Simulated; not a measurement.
# An elastic constant from a strain scan in MgTe

The calculation used DFT PBE, scalar-relativistic, plane waves, PAW. Cutoff 420 eV, Γ-centred 9×9×4 k-points, Gaussian smearing of 0.05 eV. No spin polarisation. Energies are free energies at this smearing, counted from the undisturbed cell; pressure is positive in compression.

Reference structure (as given, not relaxed at this level; it stands at 0.5 GPa; this form isn't the usual structure):

```yaml
crystal:
  lattice:
    - [4.21429, 0.00000, 0.00000]
    - [-2.10715, 3.64969, 0.00000]
    - [0.00000, 0.00000, 6.86211]
  atoms:
    - { symbol: Mg, position: [0.00000, 0.00000, 0.50000] }
    - { symbol: Mg, position: [0.00000, 0.00000, 0.00000] }
    - { symbol: Te, position: [0.33333, 0.66667, 0.25000] }
    - { symbol: Te, position: [0.66667, 0.33333, 0.75000] }
```

The cell is strained by ε times the Voigt pattern (0, 0, 0, 0, 0, 1) (xx, yy, zz, yz, xz, xy; engineering shear) with fractional coordinates fixed. The cell holds 4 atoms in V0 = 105.55 Å³. The stress column is τ = (1/V0) dE/dε, got from the stress tensor σ (compression positive) at each point as −det(1 + εP) σ : P(1 + εP)⁻¹, with P the pattern as a tensor.

```
      ε  ΔE (meV/atom)  τ (GPa)
-0.0200              ?        ?
-0.0100          0.178   -0.217
 0.0000          0.000    0.000
 0.0050          0.045    0.109
 0.0150          0.402    0.326
```

Which combination of elastic constants does this scan measure, and how large is it?

For small ε, τ = τ0 + Kε with K = pᵀCp, which for this pattern is C66 in the Cartesian frame shown. The parabola through τ at ε = -0.0100, 0 and 0.0050 has slope K = 21.7 GPa at zero. The energies per cell, E = NΔE, of the same two points give K = 2[E(ε₊)/ε₊ − E(ε₋)/ε₋]/[(ε₊ − ε₋)V0] = 21.7 GPa, in agreement. These are clamped-ion values.

Predict the withheld row at ε = -0.0200 from the harmonic law, and compare.

ΔE = V0(τ0 ε + Kε²/2)/N = 0.716 meV/atom and τ = -0.43 GPa. The calculation gives 0.716 meV/atom and -0.44 GPa, a miss of 0.01 meV/atom at most, so the harmonic law still holds here.

Timing: 5 of the runs behind this (PBE single point; inputs of 4 atoms) needed 3.2 to 11 s of wall time each (median 10 s), on one thread (processor not recorded). Launch command: `dft run input.yaml --threads 1 --pin off --max-ram 1228MiB --backend cpu --events-out ev --progress --plain --runs-dir out`. The program was a development build.
